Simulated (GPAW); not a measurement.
# CoO (Fm-3m) in GPAW: notebook

One crystal, CoO, is run at these levels: RPBE+D4, revPBE+D3(BJ), revPBE+D4; tasks: relaxation of cell and atoms.

Program: GPAW 26.7.0. These are calculated values, not measurements. Logs are shortened: lines on timing, memory, paths and dates and some standing lists are left out, and cuts for length are marked. The log counts tension as positive stress, the text compression.

## Step 1: The crystal as given

Symmetry: Fm-3m, No. 225, cubic system. The conventional cell has a = 4.263 Å, b = 4.263 Å, c = 4.263 Å, α = 90.00°, β = 90.00°, γ = 90.00°. Co (site symmetry m-3m) has 6 O at 2.13 Å as nearest neighbours. O (site symmetry m-3m) has 6 Co at 2.13 Å as nearest neighbours.

## Step 2: Relaxation of cell and atoms, RPBE+D4, collinear spin, ferromagnetic start, target pressure 10 GPa, at which the enthalpy is minimised

The input, run.py:

```python
from ase import Atoms
from ase.calculators.mixing import SumCalculator
from ase.filters import FrechetCellFilter
from ase.io import write
from ase.optimize import FIRE
from ase.units import GPa
from dftd4.ase import DFTD4
from gpaw import GPAW, PW

atoms = Atoms(['Co', 'O'],
              cell=[[0.0, 2.1315, 2.1315],
                    [2.1315, 0.0, 2.1315],
                    [2.1315, 2.1315, 0.0]],
              scaled_positions=[[0.0, 0.0, 0.0],
                                [0.5, 0.5, 0.5]],
              pbc=True)
atoms.set_initial_magnetic_moments([2.0, 0.0])

calc = GPAW(mode=PW(800),
            xc='RPBE',
            kpts={'size': (11, 11, 11), 'gamma': True},
            occupations={'name': 'fermi-dirac', 'width': 0.05},
            nbands=17,
            convergence={'density': 1e-05, 'forces': 0.0001},
            maxiter=150,
            txt='gpaw.txt')
atoms.calc = SumCalculator([calc, DFTD4(method='rpbe')])
opt = FIRE(FrechetCellFilter(atoms, scalar_pressure=10 * GPa), trajectory='relax.traj', logfile='-')
done = opt.run(fmax=0.01, steps=100)
calc.write('gs.gpw')
write('result.traj', atoms)
print('Converged:', done)
print('Cell:', atoms.cell.cellpar().round(4))
print('Volume:', round(atoms.get_volume(), 4))
print(atoms.get_scaled_positions().round(5))
```

Potentials or basis: the program's PAW data sets (release 1.2.1) made for this functional, pw.

Started as:

```bash
$ OMP_NUM_THREADS=1 python run.py
```

gpaw.txt:

```text
__  _  _
 | _ |_)|_||  |
 |__||  | ||/\| - 26.7.0

Input parameters:
  mode=PW(ecut=800.0),
  convergence={'density': 1e-05, 'forces': 0.0001},
  kpts=MonkhorstPack(size=(11, 11, 11), gamma=True),
  maxiter=150,
  nbands=17,
  occupations=Occupations(name='fermi-dirac', width=0.05),
  xc=XC(name='RPBE')

Diagonalizing LCAO Hamiltonian
Converting LCAO to pw mode

              O

       Co

Atoms  # Å, Bohr magnetons
|   | symbol |        x |        y |        z |    initial magnetic moments |
|---|--------|----------|----------|----------|-----------------------------|
| 0 |     Co | 0.000000 | 0.000000 | 0.000000 | ( 0.0000,  0.0000,  2.0000) |
| 1 |      O | 2.131500 | 2.131500 | 2.131500 | ( 0.0000,  0.0000,  0.0000) |

Unit cell  # Å
| periodic |        x |        y |        z |  lengths |    angles |
|----------|----------|----------|----------|----------|-----------|
|      yes | 0.000000 | 2.131500 | 2.131500 | 3.014396 | 60.000000 |
|      yes | 2.131500 | 0.000000 | 2.131500 | 3.014396 | 60.000000 |
|      yes | 2.131500 | 2.131500 | 0.000000 | 3.014396 | 60.000000 |

Number of symmetries: 48
Symmetry operations  # r_c * U_cc + t_c -> r_c
|    | kind |            matrix            |
|----|------|------------------------------|
|  0 |  σ   |  1, 0, 0,  1, 0,-1,  1,-1, 0 |
|  1 |  C2  |  1, 0, 0,  1,-1, 0,  1, 0,-1 |
|  2 |  E   |  1, 0, 0,  0, 1, 0,  0, 0, 1 |
|  3 |  σ   |  1, 0, 0,  0, 0, 1,  0, 1, 0 |
|  4 |  C4  |  1, 0,-1,  1, 0, 0,  1,-1, 0 |
|  5 |  S6  |  1, 0,-1,  1,-1, 0,  1, 0, 0 |
|  6 |  σ   |  1, 0,-1,  0, 1,-1,  0, 0,-1 |
|  7 |  C3  |  1, 0,-1,  0, 0,-1,  0, 1,-1 |
|  8 |  S6  |  1,-1, 0,  1, 0, 0,  1, 0,-1 |
|  9 |  C4  |  1,-1, 0,  1, 0,-1,  1, 0, 0 |
| 10 |  C3  |  1,-1, 0,  0,-1, 1,  0,-1, 0 |
| 11 |  σ   |  1,-1, 0,  0,-1, 0,  0,-1, 1 |
| 12 |  σ   |  0, 1, 0,  1, 0, 0,  0, 0, 1 |
| 13 |  C4  |  0, 1, 0,  0, 1,-1, -1, 1, 0 |
| 14 |  C3  |  0, 1, 0,  0, 0, 1,  1, 0, 0 |
| 15 |  S6  |  0, 1, 0, -1, 1, 0,  0, 1,-1 |
| 16 |  C2  |  0, 1,-1,  1, 0,-1,  0, 0,-1 |
| 17 |  σ   |  0, 1,-1,  0, 1, 0, -1, 1, 0 |
| 18 |  S4  |  0, 1,-1,  0, 0,-1,  1, 0,-1 |
| 19 |  C4  |  0, 1,-1, -1, 1, 0,  0, 1, 0 |
| 20 |  C3  |  0, 0, 1,  1, 0, 0,  0, 1, 0 |
| 21 |  σ   |  0, 0, 1,  0, 1, 0,  1, 0, 0 |
| 22 |  S6  |  0, 0, 1,  0,-1, 1, -1, 0, 1 |
| 23 |  C4  |  0, 0, 1, -1, 0, 1,  0,-1, 1 |
| 24 |  S4  |  0, 0,-1,  1, 0,-1,  0, 1,-1 |
| 25 |  C3  |  0, 0,-1,  0, 1,-1,  1, 0,-1 |
| 26 |  C2  |  0, 0,-1,  0,-1, 0, -1, 0, 0 |
| 27 |  S6  |  0, 0,-1, -1, 0, 0,  0,-1, 0 |
| 28 |  S4  |  0,-1, 1,  1,-1, 0,  0,-1, 0 |
| 29 |  C4  |  0,-1, 1,  0, 0, 1, -1, 0, 1 |
| 30 |  C2  |  0,-1, 1,  0,-1, 0,  1,-1, 0 |
| 31 |  σ   |  0,-1, 1, -1, 0, 1,  0, 0, 1 |
| 32 |  C3  |  0,-1, 0,  1,-1, 0,  0,-1, 1 |
| 33 |  S6  |  0,-1, 0,  0, 0,-1, -1, 0, 0 |
| 34 |  S4  |  0,-1, 0,  0,-1, 1,  1,-1, 0 |
| 35 |  C2  |  0,-1, 0, -1, 0, 0,  0, 0,-1 |
| 36 |  C2  | -1, 1, 0,  0, 1, 0,  0, 1,-1 |
| 37 |  S6  | -1, 1, 0,  0, 1,-1,  0, 1, 0 |
| 38 |  S4  | -1, 1, 0, -1, 0, 1, -1, 0, 0 |
| 39 |  C3  | -1, 1, 0, -1, 0, 0, -1, 0, 1 |
| 40 |  S6  | -1, 0, 1,  0, 0, 1,  0,-1, 1 |
| 41 |  C2  | -1, 0, 1,  0,-1, 1,  0, 0, 1 |
| 42 |  C3  | -1, 0, 1, -1, 1, 0, -1, 0, 0 |
| 43 |  S4  | -1, 0, 1, -1, 0, 0, -1, 1, 0 |
| 44 |  C2  | -1, 0, 0,  0, 0,-1,  0,-1, 0 |
| 45 |  i   | -1, 0, 0,  0,-1, 0,  0, 0,-1 |
| 46 |  σ   | -1, 0, 0, -1, 1, 0, -1, 0, 1 |
| 47 |  C2  | -1, 0, 0, -1, 0, 1, -1, 1, 0 |
[... 202 lines left out ...]
Stress tensor  # eV/Ang^3
|         x |         y |         z |
|-----------|-----------|-----------|
| -0.029496 | -0.000000 | -0.000000 |
| -0.000000 | -0.029496 |  0.000000 |
| -0.000000 |  0.000000 | -0.029496 |

Forces  # eV/Ang
|       x |       y |        z |
|---------|---------|----------|
| 0.00000 | 0.00000 |  0.00000 |  # Co   0
| 0.00000 | 0.00000 | -0.00000 |  # O    1

Diagonalizing LCAO Hamiltonian
Converting LCAO to pw mode

              O

       Co

Atoms  # Å, Bohr magnetons
|   | symbol |         x |        y |        z |    initial magnetic moments |
|---|--------|-----------|----------|----------|-----------------------------|
| 0 |     Co | -0.000000 | 0.000000 | 0.000000 | ( 0.0000,  0.0000,  2.5557) |
| 1 |      O |  2.123784 | 2.123784 | 2.123784 | ( 0.0000,  0.0000,  0.2367) |

Unit cell  # Å
| periodic |        x |        y |        z |  lengths |    angles |
|----------|----------|----------|----------|----------|-----------|
|      yes | 0.000016 | 2.123776 | 2.123776 | 3.003473 | 59.999492 |
|      yes | 2.123776 | 0.000016 | 2.123776 | 3.003473 | 59.999492 |
|      yes | 2.123776 | 2.123776 | 0.000016 | 3.003473 | 59.999492 |
[... 467 lines left out ...]
Stress tensor  # eV/Ang^3
|         x |         y |         z |
|-----------|-----------|-----------|
| -0.065894 | -0.000006 | -0.000006 |
| -0.000006 | -0.065894 | -0.000006 |
| -0.000006 | -0.000006 | -0.065894 |

Forces  # eV/Ang
|       x |       y |        z |
|---------|---------|----------|
| 0.00000 | 0.00000 | -0.00000 |  # Co   0
| 0.00000 | 0.00000 | -0.00000 |  # O    1

Interpolating wave functions to new cell

              O
[... 232 lines left out ...]
Stress tensor  # eV/Ang^3
|         x |         y |         z |
|-----------|-----------|-----------|
| -0.099564 | -0.000014 | -0.000014 |
| -0.000014 | -0.099564 | -0.000014 |
| -0.000014 | -0.000014 | -0.099564 |

Forces  # eV/Ang
|        x |       y |       z |
|----------|---------|---------|
| -0.00000 | 0.00000 | 0.00000 |  # Co   0
|  0.00000 | 0.00000 | 0.00000 |  # O    1

Interpolating wave functions to new cell

              O
[... 233 lines left out ...]
Stress tensor  # eV/Ang^3
|         x |         y |         z |
|-----------|-----------|-----------|
| -0.137177 | -0.000032 | -0.000032 |
| -0.000032 | -0.137177 | -0.000032 |
| -0.000032 | -0.000032 | -0.137177 |

Forces  # eV/Ang
|        x |       y |       z |
|----------|---------|---------|
| -0.00000 | 0.00000 | 0.00000 |  # Co   0
|  0.00000 | 0.00000 | 0.00000 |  # O    1

Interpolating wave functions to new cell

              O
[... 727 lines left out ...]
Stress tensor  # eV/Ang^3
|         x |         y |         z |
|-----------|-----------|-----------|
| -0.130564 | -0.000036 | -0.000036 |
| -0.000036 | -0.130564 | -0.000036 |
| -0.000036 | -0.000036 | -0.130564 |

Forces  # eV/Ang
|       x |        y |        z |
|---------|----------|----------|
| 0.00000 | -0.00000 | -0.00000 |  # Co   0
| 0.00000 |  0.00000 |  0.00000 |  # O    1

Interpolating wave functions to new cell

              O
[... 231 lines left out ...]
Stress tensor  # eV/Ang^3
|         x |         y |         z |
|-----------|-----------|-----------|
| -0.126467 | -0.000039 | -0.000039 |
| -0.000039 | -0.126467 | -0.000039 |
| -0.000039 | -0.000039 | -0.126467 |

Forces  # eV/Ang
|       x |       y |       z |
|---------|---------|---------|
| 0.00000 | 0.00000 | 0.00000 |  # Co   0
| 0.00000 | 0.00000 | 0.00000 |  # O    1

Interpolating wave functions to new cell

              O

       Co

Atoms  # Å, Bohr magnetons
|   | symbol |         x |         y |        z |    initial magnetic moments |
|---|--------|-----------|-----------|----------|-----------------------------|
| 0 |     Co | -0.000000 | -0.000000 | 0.000000 | ( 0.0000,  0.0000,  2.4183) |
| 1 |      O |  2.080720 |  2.080720 | 2.080720 | ( 0.0000,  0.0000,  0.2079) |

Unit cell  # Å
| periodic |        x |        y |        z |  lengths |    angles |
|----------|----------|----------|----------|----------|-----------|
|      yes | 0.000255 | 2.080592 | 2.080592 | 2.942401 | 59.991884 |
|      yes | 2.080592 | 0.000255 | 2.080592 | 2.942401 | 59.991884 |
|      yes | 2.080592 | 2.080592 | 0.000255 | 2.942401 | 59.991884 |
[... 216 lines left out ...]
Stress tensor  # eV/Ang^3
|         x |         y |         z |
|-----------|-----------|-----------|
| -0.121638 | -0.000043 | -0.000043 |
| -0.000043 | -0.121638 | -0.000043 |
| -0.000043 | -0.000043 | -0.121638 |

Forces  # eV/Ang
|       x |        y |        z |
|---------|----------|----------|
| 0.00000 | -0.00000 |  0.00000 |  # Co   0
| 0.00000 |  0.00000 | -0.00000 |  # O    1

Interpolating wave functions to new cell

              O

       Co

Atoms  # Å, Bohr magnetons
|   | symbol |         x |         y |        z |    initial magnetic moments |
|---|--------|-----------|-----------|----------|-----------------------------|
| 0 |     Co | -0.000000 | -0.000000 | 0.000000 | ( 0.0000,  0.0000,  2.4281) |
| 1 |      O |  2.083383 |  2.083383 | 2.083383 | ( 0.0000,  0.0000,  0.2100) |

Unit cell  # Å
| periodic |        x |        y |        z |  lengths |    angles |
|----------|----------|----------|----------|----------|-----------|
|      yes | 0.000288 | 2.083239 | 2.083239 | 2.946145 | 59.990846 |
|      yes | 2.083239 | 0.000288 | 2.083239 | 2.946145 | 59.990846 |
|      yes | 2.083239 | 2.083239 | 0.000288 | 2.946145 | 59.990846 |
[... 216 lines left out ...]
Stress tensor  # eV/Ang^3
|         x |         y |         z |
|-----------|-----------|-----------|
| -0.116341 | -0.000049 | -0.000049 |
| -0.000049 | -0.116341 | -0.000049 |
| -0.000049 | -0.000049 | -0.116341 |

Forces  # eV/Ang
|       x |        y |        z |
|---------|----------|----------|
| 0.00000 |  0.00000 |  0.00000 |  # Co   0
| 0.00000 | -0.00000 | -0.00000 |  # O    1

Interpolating wave functions to new cell

              O

       Co

Atoms  # Å, Bohr magnetons
|   | symbol |         x |         y |        z |    initial magnetic moments |
|---|--------|-----------|-----------|----------|-----------------------------|
| 0 |     Co | -0.000000 | -0.000000 | 0.000000 | ( 0.0000,  0.0000,  2.4375) |
| 1 |      O |  2.086176 |  2.086176 | 2.086176 | ( 0.0000,  0.0000,  0.2118) |

Unit cell  # Å
| periodic |        x |        y |        z |  lengths |    angles |
|----------|----------|----------|----------|----------|-----------|
|      yes | 0.000336 | 2.086008 | 2.086008 | 2.950061 | 59.989335 |
|      yes | 2.086008 | 0.000336 | 2.086008 | 2.950061 | 59.989335 |
|      yes | 2.086008 | 2.086008 | 0.000336 | 2.950061 | 59.989335 |
[... 216 lines left out ...]
Stress tensor  # eV/Ang^3
|         x |         y |         z |
|-----------|-----------|-----------|
| -0.110818 | -0.000052 | -0.000052 |
| -0.000052 | -0.110818 | -0.000052 |
| -0.000052 | -0.000052 | -0.110818 |

Forces  # eV/Ang
|       x |        y |        z |
|---------|----------|----------|
| 0.00000 |  0.00000 | -0.00000 |  # Co   0
| 0.00000 | -0.00000 |  0.00000 |  # O    1

# Writing to gs.gpw (mode='')
```

Wall time 5.8 min (1 thread of AMD EPYC 9R45 (Zen 5), shared host); peak memory 0.6 GiB.

What came out:

```yaml
Free_energy: -14.8085 eV
Relaxed_volume: 9.07 Å³/atom
Relaxed_cell: a = 2.950 Å, b = 2.950 Å, c = 2.950 Å, α = 59.99°, β = 59.99°, γ = 59.99°
Space_group_after_relaxing_to_0.05_Å: Fm-3m (No. 225)
Energy_change_on_relaxing_the_enthalpy_is_what_falls: +15.4 meV/atom
Ionic_steps: 12
Pressure_after_relaxing: 9.9 GPa
Band_gap_on_the_k_mesh: none (metal or under the smearing width)
Net_moment: 2.80 μB per cell
Site_moments: Co +2.45; O +0.21 μB
Dispersion_energy_per_atom: -0.619 eV
```

Step by step:
```
step  energy change (eV)  largest force (eV/Å)  pressure (GPa)  volume (Å³)
   1              0.0000                0.0000           -2.02        19.37
   2             -0.0009                0.0000           -0.18        19.16
   3              0.0037                0.0000            3.34        18.78
   4              0.0219                0.0000            8.29        18.30
   5              0.0582                0.0000           14.31        17.80
   6              0.0567                0.0000           13.86        17.82
   7              0.0539                0.0000           13.36        17.85
   8              0.0501                0.0000           12.84        17.89
   9              0.0456                0.0000           12.24        17.95
  10              0.0408                0.0000           11.53        18.01
  11              0.0357                0.0000           10.76        18.08
  12              0.0308                0.0000            9.95        18.15
```

Final structure:
```cif
data_structure
_symmetry_space_group_name_H-M 'P 1'
_symmetry_Int_Tables_number 1
_cell_length_a 2.9501
_cell_length_b 2.9501
_cell_length_c 2.9501
_cell_angle_alpha 59.989
_cell_angle_beta 59.989
_cell_angle_gamma 59.989
_cell_volume 18.15
loop_
_atom_site_label
_atom_site_type_symbol
_atom_site_fract_x
_atom_site_fract_y
_atom_site_fract_z
_atom_site_occupancy
Co1 Co 0.00000 0.00000 0.00000 1
O1 O 0.50000 0.50000 0.50000 1
```

Caveat: each step starts from the last one's moments, so a moment once lost doesn't come back; the real-space grid changes only in steps as the cell moves; a cell with one magnetic atom can't hold antiferromagnetic order, which such compounds often take; semilocal functionals often make such compounds metallic where correlation or magnetic order opens a gap, which also shifts bond lengths; pairwise dispersion overbinds metals, which lowers pressure and volume. With open d or f shells a metallic result of RPBE can be an artefact of self-interaction; +U or a hybrid may open a gap.

## Step 3: Relaxation of cell and atoms, revPBE+D3(BJ), collinear spin, ferromagnetic start, target pressure 5 GPa, at which the enthalpy is minimised

The input, run.py:

```python
from ase.calculators.mixing import SumCalculator
from ase.filters import FrechetCellFilter
from ase.io import read, write
from ase.optimize import BFGS
from ase.units import GPa
from dftd3.ase import DFTD3
from gpaw import GPAW, PW

atoms = read('POSCAR')
atoms.set_initial_magnetic_moments([2.0, 0.0])

calc = GPAW(mode=PW(800),
            xc='revPBE',
            kpts={'size': (11, 11, 11), 'gamma': True},
            occupations={'name': 'fermi-dirac', 'width': 0.05},
            nbands=17,
            convergence={'density': 1e-05, 'forces': 0.0001},
            maxiter=150,
            txt='gpaw.txt')
atoms.calc = SumCalculator([calc, DFTD3(method='revpbe', damping='d3bj')])
opt = BFGS(FrechetCellFilter(atoms, scalar_pressure=5 * GPa), trajectory='relax.traj', logfile='-')
done = opt.run(fmax=0.01, steps=100)
calc.write('gs.gpw')
write('result.traj', atoms)
print('Converged:', done)
print('Cell:', atoms.cell.cellpar().round(4))
print('Volume:', round(atoms.get_volume(), 4))
print(atoms.get_scaled_positions().round(5))
```

The input, POSCAR:

```
CoO
1.0
    0.0000000000      2.1315000000      2.1315000000
    2.1315000000      0.0000000000      2.1315000000
    2.1315000000      2.1315000000      0.0000000000
Co O
1 1
Direct
    0.0000000000      0.0000000000      0.0000000000
    0.5000000000      0.5000000000      0.5000000000
```

Potentials or basis: the program's PAW data sets (release 1.2.1) made for this functional, pw.

Started as:

```bash
$ OMP_NUM_THREADS=1 python run.py
```

Wall time 2.6 min (1 thread of AMD EPYC 9R45 (Zen 5), shared host); peak memory 0.41 GiB.

The run converged. Its results:

- Free energy: -14.7833 eV
- Relaxed volume: 9.63 Å³/atom
- Relaxed cell: a = 3.009 Å, b = 3.009 Å, c = 3.009 Å, α = 60.00°, β = 60.00°, γ = 60.00°
- Space group after relaxing (to 0.05 Å): Fm-3m (No. 225)
- Energy change on relaxing (the enthalpy is what falls): -0.6 meV/atom
- Ionic steps: 14
- Pressure after relaxing: 4.9 GPa
- Band gap on the k mesh: none (metal or under the smearing width)
- Net moment: 2.94 μB per cell
- Site moments: Co +2.54; O +0.23 μB
- Dispersion energy per atom: -0.507 eV

Step by step:
| step | energy change (eV) | largest force (eV/Å) | pressure (GPa) | volume (Å³) |
| --- | --- | --- | --- | --- |
| 1 | 0.0000 | 0.0000 | -5.16 | 19.37 |
| 2 | 0.0678 | 0.0000 | 174.00 | 19.11 |
| 3 | -0.0004 | 0.0000 | -4.85 | 19.35 |
| 4 | -0.0008 | 0.0000 | -4.48 | 19.34 |
| 5 | 0.1314 | 0.0000 | 25.70 | 19.01 |
| 6 | 0.0000 | 0.0000 | 13.50 | 19.24 |
| 7 | 0.0008 | 0.0000 | -5.58 | 19.40 |
| 8 | -0.0015 | 0.0000 | -2.79 | 19.31 |
| 9 | 0.1133 | 0.0000 | 97.24 | 19.06 |
| 10 | -0.0017 | 0.0000 | -0.92 | 19.29 |
| 11 | -0.0016 | 0.0000 | 1.16 | 19.27 |
| 12 | -0.0009 | 0.0000 | 7.86 | 19.25 |
| 13 | -0.0014 | 0.0000 | 4.42 | 19.26 |
| 14 | -0.0013 | 0.0000 | 4.93 | 19.26 |

Final structure:
```xyz
2
Lattice="0.0000 2.1274 2.1274 2.1274 0.0000 2.1274 2.1274 2.1274 0.0000" Properties=species:S:1:pos:R:3 pbc="T T T"
Co    0.0000    0.0000    0.0000
O     2.1274    2.1274    2.1274
```

Levels at points of the mesh, in eV from the Fermi level:
Spin up:
| k point | band 6 | band 7 | band 8 | band 9 | band 10 | band 11 | band 12 | band 13 |
| --- | --- | --- | --- | --- | --- | --- | --- | --- |
| (0.00, 0.00, 0.00) | -3.24 | -3.14 | -3.14 | -3.14 | 0.90 | 16.81 | 18.01 | 18.01 |
Spin down:
| k point | band 3 | band 4 | band 5 | band 6 | band 7 | band 8 | band 9 | band 10 |
| --- | --- | --- | --- | --- | --- | --- | --- | --- |
| (0.00, 0.00, 0.00) | -2.68 | -2.68 | -1.12 | -1.12 | -1.12 | 0.13 | 0.13 | 1.43 |

Caveat: each step starts from the last one's moments, so a moment once lost doesn't come back; the real-space grid changes only in steps as the cell moves; a cell with one magnetic atom can't hold antiferromagnetic order, which such compounds often take; semilocal functionals often make such compounds metallic where correlation or magnetic order opens a gap, which also shifts bond lengths; pairwise dispersion overbinds metals, which lowers pressure and volume.

(Continued in part 2 of 2.)
